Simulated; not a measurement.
# TlS (Pm) in the unnamed code: convergence with scf convergence dr2 threshold

Aim: find how far scf convergence dr2 threshold must go before the results for TlS settle, at r2SCAN. This setting moves, with any that are tied to it; all else stays.

Everything below comes from runs of the unnamed code. Logs are shortened: lines on timing, memory, paths and dates and some standing lists are left out, and cuts for length are marked.

**1. The cell of the first run**

The typed cell holds 2 atoms: a = 3.596 Å, b = 3.596 Å, c = 3.596 Å, α = 90.00°, β = 90.00°, γ = 90.00°.

The cell comes from a database or a generator and needn't be the stable form of this composition.

The cell isn't the ideal one: atoms moved at random, drawn with an rms of 0.05 Å.

**2. With scf convergence dr2 threshold 0.01**

input.yaml

```yaml
crystal:
  lattice:
    - [3.595635, 0.0, 0.0]
    - [0.0, 3.595635, 0.0]
    - [0.0, 0.0, 3.595635]
  atoms:
    - { symbol: Tl, position: [0.484716, 0.499123, 0.513833] }
    - { symbol: S, position: [0.001376, -0.000874, 0.000904] }
hamiltonian:
  xc: r2scan
  pseudopotentials: { kind: paw, source: jth }
kpoints:
  mp_grid: { grid: [5, 5, 5] }
scf:
  occupations: { method: cold, width: 0.1 }
  convergence: { dr2_threshold: 0.01 }
output:
  forces: true
  stress: true
  eigenvalues: true
```

Potentials or basis: JTH PAW.

On the command line:

```console
dft run input.yaml --threads 2 --pin off --max-ram 5632MiB --backend cpu --events-out ev --progress --plain --runs-dir out
```

Run time: 12 s. Hardware: 2 threads of Intel Xeon 6975P-C (Granite Rapids), shared host; peak memory 0.94 GiB.

What came out:

```yaml
Free_energy: -12305.6446 eV
Pressure: -0.9 GPa
Largest_force: 0.046 eV/Å
Band_gap_on_the_k_mesh: none (metal or under the smearing width)
```

**3. With scf convergence dr2 threshold 0.001**

input.yaml, as its differences from that of step 2:

```diff
@@ -15,3 +15,3 @@
   occupations: { method: cold, width: 0.1 }
-  convergence: { dr2_threshold: 0.01 }
+  convergence: { dr2_threshold: 0.001 }
 output:
```

Potentials or basis: JTH PAW.

On the command line:

```console
dft run input.yaml --threads 2 --pin off --max-ram 5632MiB --backend cpu --events-out ev --progress --plain --runs-dir out
```

Wall time 13 s (2 threads of Intel Xeon 6975P-C (Granite Rapids), shared host); peak memory 0.95 GiB.

Results:

```
Free energy            : -12305.6469 eV
Pressure               : -1.1 GPa
Largest force          : 0.047 eV/Å
Band gap on the k mesh : none (metal or under the smearing width)
```

**4. With scf convergence dr2 threshold 0.0001**

input.yaml, as its differences from that of step 3:

```diff
@@ -15,3 +15,3 @@
   occupations: { method: cold, width: 0.1 }
-  convergence: { dr2_threshold: 0.001 }
+  convergence: { dr2_threshold: 0.0001 }
 output:
```

On the command line:

```console
dft run input.yaml --threads 2 --pin off --max-ram 5632MiB --backend cpu --events-out ev --progress --plain --runs-dir out
```

It took 12 s on 2 threads of Intel Xeon 6975P-C (Granite Rapids), shared host; peak memory 0.94 GiB.

What came out:

```yaml
Free_energy: -12305.6469 eV
Pressure: -1.1 GPa
Largest_force: 0.046 eV/Å
Band_gap_on_the_k_mesh: none (metal or under the smearing width)
```

**5. With scf convergence dr2 threshold 1e-05**

input.yaml, as its differences from that of step 4:

```diff
@@ -15,3 +15,3 @@
   occupations: { method: cold, width: 0.1 }
-  convergence: { dr2_threshold: 0.0001 }
+  convergence: { dr2_threshold: 1.0e-05 }
 output:
```

On the command line:

```console
dft run input.yaml --threads 2 --pin off --max-ram 5632MiB --backend cpu --events-out ev --progress --plain --runs-dir out
```

It took 12 s on 2 threads of Intel Xeon 6975P-C (Granite Rapids), shared host; peak memory 0.96 GiB.

Results:

```yaml
Free_energy: -12305.6469 eV
Pressure: -1.1 GPa
Largest_force: 0.046 eV/Å
Band_gap_on_the_k_mesh: none (metal or under the smearing width)
```

**6. With scf convergence dr2 threshold 1e-06**

input.yaml, as its differences from that of step 5:

```diff
@@ -15,3 +15,3 @@
   occupations: { method: cold, width: 0.1 }
-  convergence: { dr2_threshold: 1.0e-05 }
+  convergence: { dr2_threshold: 1.0e-06 }
 output:
```

Potentials or basis: JTH PAW.

On the command line:

```console
dft run input.yaml --threads 2 --pin off --max-ram 5632MiB --backend cpu --events-out ev --progress --plain --runs-dir out
```

Wall time 14 s (2 threads of Intel Xeon 6975P-C (Granite Rapids), shared host); peak memory 0.95 GiB.

It converged, with:

```
Free energy            : -12305.6469 eV
Pressure               : -1.1 GPa
Largest force          : 0.046 eV/Å
Band gap on the k mesh : none (metal or under the smearing width)
```

**7. With scf convergence dr2 threshold 1e-07**

input.yaml, as its differences from that of step 6:

```diff
@@ -15,3 +15,3 @@
   occupations: { method: cold, width: 0.1 }
-  convergence: { dr2_threshold: 1.0e-06 }
+  convergence: { dr2_threshold: 1.0e-07 }
 output:
```

On the command line:

```console
dft run input.yaml --threads 2 --pin off --max-ram 5632MiB --backend cpu --events-out ev --progress --plain --runs-dir out
```

Run time: 12 s. Hardware: 2 threads of Intel Xeon 6975P-C (Granite Rapids), shared host; peak memory 0.96 GiB.

It converged, with:

```yaml
Free_energy: -12305.6469 eV
Pressure: -1.1 GPa
Largest_force: 0.046 eV/Å
Band_gap_on_the_k_mesh: none (metal or under the smearing width)
```

**8. With scf convergence dr2 threshold 1e-09**

input.yaml, as its differences from that of step 7:

```diff
@@ -15,3 +15,3 @@
   occupations: { method: cold, width: 0.1 }
-  convergence: { dr2_threshold: 1.0e-07 }
+  convergence: { dr2_threshold: 1.0e-09 }
 output:
```

On the command line:

```console
dft run input.yaml --threads 2 --pin off --max-ram 5632MiB --backend cpu --events-out ev --progress --plain --runs-dir out
```

Wall time 13 s (2 threads of Intel Xeon 6975P-C (Granite Rapids), shared host); peak memory 0.96 GiB.

It converged, with:

| Item | Value |
| --- | --- |
| Free energy | -12305.6469 eV |
| Pressure | -1.1 GPa |
| Largest force | 0.046 eV/Å |
| Band gap on the k mesh | none (metal or under the smearing width) |

**9. With scf convergence dr2 threshold 1e-11**

input.yaml, as its differences from that of step 8:

```diff
@@ -15,3 +15,3 @@
   occupations: { method: cold, width: 0.1 }
-  convergence: { dr2_threshold: 1.0e-09 }
+  convergence: { dr2_threshold: 1.0e-11 }
 output:
```

Potentials or basis: JTH PAW.

On the command line:

```console
dft run input.yaml --threads 2 --pin off --max-ram 5632MiB --backend cpu --events-out ev --progress --plain --runs-dir out
```

Standard output:

```text
Warning: the atoms were moved onto the symmetric positions of the space group found under crystal.symmetry.tolerance 1.0e-5 (fractional; no operation is sought that the atoms, as they stand in a round, miss by more than twice it, and no atom is moved by as much as it), and the run uses the moved positions. Before a round's move an operation carried an atom to 1.08e-5 Å from where it should land, the largest such distance. Atom 0 (counting from 0) moved farthest, by 5.39e-6 Å; the longest move in fractions of the cell, of whichever atom, is 0.14 of the tolerance, in 1 round. To run the atoms as typed, lower crystal.symmetry.tolerance until the operations that they miss are no longer found, or set crystal.symmetry.detect: false (a key that needs symmetry detection or time reversal refuses this as the deck is read). The positions used, in the order of the run's atom list: position: [0.484716, 0.49912449999999997, 0.513833]; position: [0.001376, -0.0008754999999999876, 0.000904];
Warning: the checks of this Tl dataset prove no rule for summing its radial tables, as where they were carried onto another mesh than they were made on, and Gregory's rule is taken, under which a leading mesh point left out moves its sums only by what lay on the interval it spanned. That does not make them correct, and they differ from Quantum ESPRESSO's on this file; a re-export a fraction of a mesh step off can move them. hamiltonian.pseudopotentials.radial_quadrature: simpson_from_first_knot sums it by `pw.x`'s rule; on a PAW file no value gives `pw.x`'s numbers. What more to know: hamiltonian.pseudopotentials.radial_quadrature, in the input reference
Warning: the checks of this S dataset prove no rule for summing its radial tables, as where they were carried onto another mesh than they were made on, and Gregory's rule is taken, under which a leading mesh point left out moves its sums only by what lay on the interval it spanned. That does not make them correct, and they differ from Quantum ESPRESSO's on this file; a re-export a fraction of a mesh step off can move them. hamiltonian.pseudopotentials.radial_quadrature: simpson_from_first_knot sums it by `pw.x`'s rule; on a PAW file no value gives `pw.x`'s numbers. What more to know: hamiltonian.pseudopotentials.radial_quadrature, in the input reference
Warning: RAYON_NUM_THREADS=2 ignored (pool sized by the plan → 2); use --threads N
Engine: dft, x86_64-unknown-linux-gnu
Pseudopotentials: kind: paw
Pseudopotential: Tl, paw, valence charge 13, recommended cutoff 1800 eV (normal), Tl.paw
Pseudopotential: S, paw, valence charge 6, recommended cutoff 780 eV (normal), S.paw
Functional definition: r2SCAN
  parameter k0 = 0.174
  parameter k1 = 0.065
  parameter a1 = 4.9479
  exchange = r2scan_x(k0 = k0, k1 = k1, a1 = a1)
  correlation = r2scan_c
Crystal: 2 atoms, lattice volume = 46.486 Å³
Basis set: ecut = 1800 eV, 8121 PW (Γ), exchange–correlation on 200×200×200 points (64 copies of the dense FFT grid, shifted against one another)
Bands: 14, of which v1, the nominal top of the filled ones, is band 10 counted from 1 (9 counted from 0)
Symmetry: 2 space group operations
Space group: Pm (ITA 6), of the structure as read, at distance tolerance 3.6e-5 Å
k-points: 39 of 125 (time reversal used)
Non-local potential: Tl, projectors of the file, l = 0: 2, l = 1: 2, l = 2: 2
Non-local potential: S, projectors of the file, l = 0: 2, l = 1: 2
PAW form: soft (Blöchl's): semilocal exchange-correlation on the pseudo side does not see the compensation charge
PAW frozen core: Tl, regenerated for the run's functional (the file was generated under x = pbe(κ = 0.804, μ = 0.2195149727645171), c = pbe(β = 0.06672455060314922))
PAW frozen core: S, regenerated for the run's functional (the file was generated under x = pbe(κ = 0.804, μ = 0.2195149727645171), c = pbe(β = 0.06672455060314922))
PAW one-centre angular grid: Tl, 590 points (default); XC on 160 Gauss nodes
PAW one-centre angular grid: S, 302 points (default); XC on 160 Gauss nodes
Initial density: superposition of atomic densities (chi_scale 0.1, normalization cell, long waves kept (reshape's long-wave potential 0.00 eV rms))
Initial wavefunctions: pseudopotential atomic-orbital guess
Functional: x = r2scan, c = r2scan; τ floored in thin density (d = 2e-4 eV/Å³)
SCF iter   1: F=—  HF=-12305.780616 eV  |F-HF|=—  |Δ(HF+E_count)|=         —  Δρ=4.62e-2  dr2=7.79e-1  dr2_τ=6.26e-3  ethr=3.10e-3  ⟨swp⟩=10.0  Hψ=5123  notcnv=0
preconditioner: auto → none  [insulator: Δε(μ)=0.117 eV  Ē_g=14.701 eV  σ=0.100 eV  W_gap=0.70  n_scr=6 (ndim 8)  ℏωp=23.7 eV  f_vac=0.002  D(μ)=3.32/eV (n_scr^D=32)  ε∞_Penn≈3.6]
SCF iter   2: F=—  HF=-12305.689505 eV  |F-HF|=—  |Δ(HF+E_count)|=   9.11e-2  S|Δr|=    0.00e0  Δρ=2.28e-2  dr2=1.95e-1  dr2_τ=1.12e-2  ethr=3.10e-3  ⟨swp⟩=3.6  Hψ=1527  notcnv=0  defer=9
SCF iter   3: F=—  HF=-12305.644760 eV  |F-HF|=—  |Δ(HF+E_count)|=   4.47e-2  S|Δr|=    0.00e0  Δρ=1.27e-2  dr2=2.60e-2  dr2_τ=7.93e-4  ethr=1.03e-3  ⟨swp⟩=4.0  Hψ=1061  notcnv=0  defer=9
SCF iter   4: F=—  HF=-12305.647877 eV  |F-HF|=—  |Δ(HF+E_count)|=   3.12e-3  S|Δr|=    0.00e0  Δρ=1.92e-3  dr2=3.78e-3  dr2_τ=2.82e-5  ethr=1.37e-4  ⟨swp⟩=3.0  Hψ=1375  notcnv=0  defer=9
SCF iter   5: F=—  HF=-12305.647003 eV  |F-HF|=—  |Δ(HF+E_count)|=   8.73e-4  S|Δr|=    0.00e0  Δρ=5.66e-4  dr2=1.47e-4  dr2_τ=5.64e-6  ethr=1.99e-5  ⟨swp⟩=2.7  Hψ=869  notcnv=0  defer=9
SCF iter   6: F=—  HF=-12305.646991 eV  |F-HF|=—  |Δ(HF+E_count)|=   1.23e-5  S|Δr|=    0.00e0  Δρ=9.65e-5  dr2=4.06e-6  dr2_τ=2.71e-7  ethr=7.72e-7  ⟨swp⟩=2.8  Hψ=870  notcnv=0  defer=9
SCF iter   7: F=—  HF=-12305.646992 eV  |F-HF|=—  |Δ(HF+E_count)|=   9.10e-7  S|Δr|=    0.00e0  Δρ=4.07e-5  dr2=1.45e-6  dr2_τ=1.43e-8  ethr=2.14e-8  ⟨swp⟩=2.7  Hψ=927  notcnv=0  defer=9
SCF iter   8: F=—  HF=-12305.646938 eV  |F-HF|=—  |Δ(HF+E_count)|=   5.40e-5  S|Δr|=    0.00e0  Δρ=2.84e-6  dr2=2.95e-9  dr2_τ=4.27e-10  ethr=7.61e-9  ⟨swp⟩=2.2  Hψ=729  notcnv=0  defer=9
SCF iter   9: F=—  HF=-12305.646938 eV  |F-HF|=—  |Δ(HF+E_count)|=   1.87e-9  S|Δr|=    0.00e0  Δρ=9.94e-7  dr2=4.16e-10  dr2_τ=2.18e-11  ethr=1.55e-11  ⟨swp⟩=4.3  Hψ=1375  notcnv=0  defer=9
SCF iter  10: F=—  HF=-12305.646938 eV  |F-HF|=—  |Δ(HF+E_count)|=  4.73e-11  S|Δr|=    0.00e0  Δρ=3.08e-7  dr2=3.49e-11  dr2_τ=1.95e-12  ethr=2.19e-12  ⟨swp⟩=2.0  Hψ=894  notcnv=0  defer=9
SCF iter  11: F=-12305.646938 eV  HF=-12305.646938 eV  |F-HF|=1.27e-11  |Δ(HF+E_count)|=  9.09e-12  S|Δr|=    0.00e0  Δρ=1.53e-7  dr2=8.94e-12  dr2_τ=6.07e-13  ethr=1.00e-12  ⟨swp⟩=12.8  Hψ=4209  notcnv=0
SCF 1 converged in 11 iterations: F = -12305.646938 eV  dr2 = 8.94e-12
SCF converged after 11 iterations
Stability not checked: this state was not tested for a lower state beside it, because cold or Methfessel-Paxton smearing, or corrected tetrahedra, fill the levels in a way that the test cannot read (fill_not_monotonic; see scf.lower_state_search)
Free energy (F): -12305.646938 eV
Harris-Foulkes:  -12305.646938 eV  (|F-HF|=1.27e-11)
Internal energy: -12305.647189 eV  (E = F + TS)
E sigma→0 (E₀):  -12305.647022 eV
Entropy (-TS):   0.000251 eV (0.125 meV/atom)
Fermi energy:    7.765140 eV
--- Per-component energies (eV) ---
  E_band       = -6.087079
  E_kinetic    = 256.063286
  E_local      = -1385.643913  (includes V_loc(G=0)·N_el)
  E_nonlocal   = 937.686124
  E_hartree    = 437.608929
  E_xc         = -155.064270
  E_vxc        = -179.009382  (∫ρ·V_xc dr)
  E_paw        = -10982.343932  (= ΣΔE_a)
  E_vpaw       = -519.412660  (= ΣTr[D̂ρ^β])
  E_aug_tail   = -0.000044  (compensation charges beyond the density's cutoff)
  E_vtau       = 9.011562  (kinetic-family band-sum trace: ∫τ·v_τ [+ j·A + Jᵃ·Aᵃ] dr)
  E_ewald      = -1414.886081
  E_core_change = 0.932711  (= ΣΔE_core)
  E_smearing   = 0.000251  (= −TS)
  E_closure    = -0.000000  (closes the sum)
  Σ components = -12305.646938   (vs F -12305.646938, Δ=0.00e0)
--- Forces (eV/Å), atoms counted from 1 ---
  atom   1  Tl    -0.03636187     0.00000000     0.02798720
  atom   2  S      0.03636326     0.00000000    -0.02798827
  max |Σ_I F_I| component: 1.39e-6 eV/Å
--- Stress (GPa, compression-positive) ---
       -1.048863       0.000000      -0.038360
        0.000000      -1.068660       0.000000
       -0.038360       0.000000      -1.056648
  P = ⅓ Tr σ = -1.0581 GPa (-10.581 kbar)
--- Band table (eV; the first three rows and the last of 39) ---
  k-point 0: bands = ["-5.4623", "-3.6124", "-3.6114", "-3.2074", "-3.2074", "-3.2063", "3.6410", "6.6143", "6.6189", "6.6252", "14.9749", "15.0093", "17.4554", "17.4774"]
  k-point 1: bands = ["-5.1790", "-3.6014", "-3.5145", "-3.2604", "-3.2600", "-3.2015", "2.5467", "6.9321", "6.9345", "7.2770", "14.1260", "15.1597", "16.1822", "16.2336"]
  k-point 2: bands = ["-4.5993", "-3.5844", "-3.3773", "-3.3445", "-3.3401", "-3.1927", "1.0761", "7.5346", "7.5391", "8.6726", "11.2473", "14.5116", "14.5183", "15.5872"]
  k-point 38: bands = ["-4.5002", "-3.4108", "-3.3897", "-3.3380", "-3.1360", "-2.6814", "2.9110", "4.6128", "6.0607", "6.8250", "11.8239", "12.5257", "14.5749", "18.4778"]
```

Run time: 14 s. Hardware: 2 threads of Intel Xeon 6975P-C (Granite Rapids), shared host; peak memory 0.96 GiB.

What came out:

```yaml
Free_energy: -12305.6469 eV
Pressure: -1.1 GPa
Largest_force: 0.046 eV/Å
Band_gap_on_the_k_mesh: none (metal or under the smearing width)
```

**10. Summary**

```tsv
scf convergence dr2 threshold	energy less the tightest run, at zero smearing (meV/atom)	pressure (GPa)	SCF cycles	CPU time (s)	peak memory (GiB)
0.01	1.18	-0.92	4	24	0.94
0.001	0.04	-1.08	5	25	0.95
0.0001	0.00	-1.06	6	24	0.94
1e-05	0.00	-1.06	6	23	0.96
1e-06	0.00	-1.06	8	27	0.95
1e-07	0.00	-1.06	8	23	0.96
1e-09	0.00	-1.06	9	25	0.96
1e-11	0.00	-1.06	11	28	0.96
```

Against the tightest run, the energy stays within 1 meV/atom from 0.001 on; the pressure stays within 0.1 GPa from 0.001 on. The tightest run that finished is the yardstick and may itself not be fully converged.
